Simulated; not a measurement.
An input (plane waves, PAW) for LiMnAs that has something wrong with it:

```yaml
crystal:
  lattice:
    - [4.1397704757, 0.0, 0.0]
    - [0.0, 4.1397704757, 0.0]
    - [0.0, 0.0, 6.046381681]
  atoms:
    - { symbol: Li, position: [0.0, 0.0, 0.5] }
    - { symbol: Li, position: [0.5, 0.5, 0.5] }
    - { symbol: Mn, position: [0.0, 0.0, 0.0], spin: 3.5, spin_axis: [0.0, 0.0, 1.0] }
    - { symbol: Mn, position: [0.5, 0.5, 0.0], spin: 3.5, spin_axis: [0.0, 0.0, 1.0] }
    - { symbol: As, position: [0.0, 0.5, 0.7710319045] }
    - { symbol: As, position: [0.5, 0.0, 0.2289680955] }
basis:
  ecutwfc: 420
  ecutrho_ratio: 4
kpoints:
  mp_grid: { grid: [8, 8, 6] }
hamiltonian:
  xc: pbe
scf:
  occupations: { method: fixed }
  max_iter: 50
output:
  forces: true
  stress: true
magnetization:
  noncollinear: true
  spin_orbit: true
```

Launched as:
```sh
dft run input.yaml --threads 4 --pin off --max-ram 7168MiB --backend cpu --events-out ev --progress --plain --runs-dir out
```

Question: What is wrong with it?

Answer: Fixed occupations whatever the gap. Against the sound input: scf.occupations: {"method": "gaussian", "width": 0.05} → {"method": "fixed"} (the cap on iterations is only a precaution).

What the program printed:

```
Warning: output.stress: scf.convergence.dr2_threshold = 1e-7 eV (the SCF's general default) is looser than the 6e-10 eV advised for a printed stress (1e-10 eV for each atom of the cell: 6). What an SCF threshold leaves in a stress goes as its square root, and in the free energy as the threshold itself, and one threshold admits the most on a small cell: of the crystals measured, under no hybrid fun
```

SCF trace (energy estimate counted from the last row):
| iteration | ΔE (eV) | density residual (eV) | M (μB) |
| --- | --- | --- | --- |
| 1 | -3.712 | 4.94e1 | 4.10e0 |
| 2 | -0.587 | 5.32e0 | 6.04e0 |
| 3 | -0.107 | 3.79e-1 | 6.16e0 |
| 4 | -0.081 | 7.82e-1 | 6.06e0 |
| 5 | -0.013 | 2.59e-1 | 6.20e0 |
| 6 | 0.011 | 2.12e-2 | 6.24e0 |
| 7 | 0.009 | 2.41e-3 | 6.23e0 |
| 8 | 4.9e-03 | 1.26e-3 | 6.23e0 |
| 9 | 1.6e-04 | 2.86e-4 | 6.24e0 |
| 10 | 6.8e-05 | 4.93e-4 | 6.24e0 |
| 11 | 8.9e-05 | 2.60e-5 | 6.24e0 |
| 12 | 4.0e-06 | 3.60e-6 | 6.23e0 |
| 13 | 0.000 | 2.77e-6 | 6.23e0 |
| 14 | 0.000 | 2.08e-8 | 6.23e0 |

```
SCF 1 converged in 14 iterations: F = -17921.288704 eV  dr2 = 2.08e-8
SCF converged after 14 iterations
Magnetization: |M| = 6.2333 μB,  M = ( 0.0000,  0.0000, +6.2333) μB
Absolute magnetization: 6.6475 μB (∫|m|, with the PAW one-centre terms)
  site 0: m = (+0.0000,  0.0000, +0.0287) μB, |m| = 0.0287 μB  (R = 1.09 Å)
  site 1: m = ( 0.0000, +0.0000, +0.0287) μB, |m| = 0.0287 μB  (R = 1.09 Å)
  site 2: m = ( 0.0000, +0.0000, +2.8884) μB, |m| = 2.8884 μB  (R = 1.03 Å)
  site 3: m = (+0.0000, +0.0000, +2.8884) μB, |m| = 2.8884 μB  (R = 1.03 Å)
  site 4: m = ( 0.0000, +0.0000, -0.0605) μB, |m| = 0.0605 μB  (R = 1.03 Å)
  site 5: m = (+0.0000, +0.0000, -0.0605) μB, |m| = 0.0605 μB  (R = 1.03 Å)
Free energy (F): -17921.288704 eV
E sigma→0 (E₀):  -17921.288704 eV
Fermi energy:    9.779711 eV
--- Forces (eV/Å), atoms counted from 1 ---
  atom   1  Li     0.00000000     0.00000000     0.00000000
  atom   2  Li     0.00000000     0.00000000     0.00000000
  atom   3  Mn     0.00000000     0.00000000     0.00000000
  atom   4  Mn     0.00000000     0.00000000     0.00000000
  atom   5  As     0.00000000     0.00000000    -0.08820782
  atom   6  As     0.00000000     0.00000000     0.08820782
--- Stress (GPa, compression-positive) ---
       -2.388033       0.000000       0.000000
        0.000000      -2.388033       0.000000
        0.000000       0.000000       0.032822
  P = ⅓ Tr σ = -1.5811 GPa (-15.811 kbar)
```

The run converged all the same; its warnings (band overlap at count, metallic iterate) point to the fault. Its energy lies 59 meV/atom from the sound one. Run time: 69 s on 4 threads of Intel(R) Xeon(R) Platinum 8175M CPU @ 2.50GHz (Skylake/Cascade Lake) (shared host), peak memory 1.5 GiB. The run before the change (PBE with spin–orbit coupling, 420 eV, 8×8×6 mesh) gave:

```tsv
run	P (GPa)	gap on the mesh (eV)	cell moment (μB)	largest force component (eV/Å)
sound	0.0	metal	6.90	0.000
spoiled	-1.6	metal	6.23	0.088
```

The two runs also differ in their start: the sound one had the moments 0.00, 0.00, 3.38, 3.38, 0.00, 0.00 μB typed, and went on from the state of an earlier run.

The chain of runs began from a cell as deposited in COD, expanded in volume.

Of that run: Only parallel moments were tried, so the real magnetic order may be another.
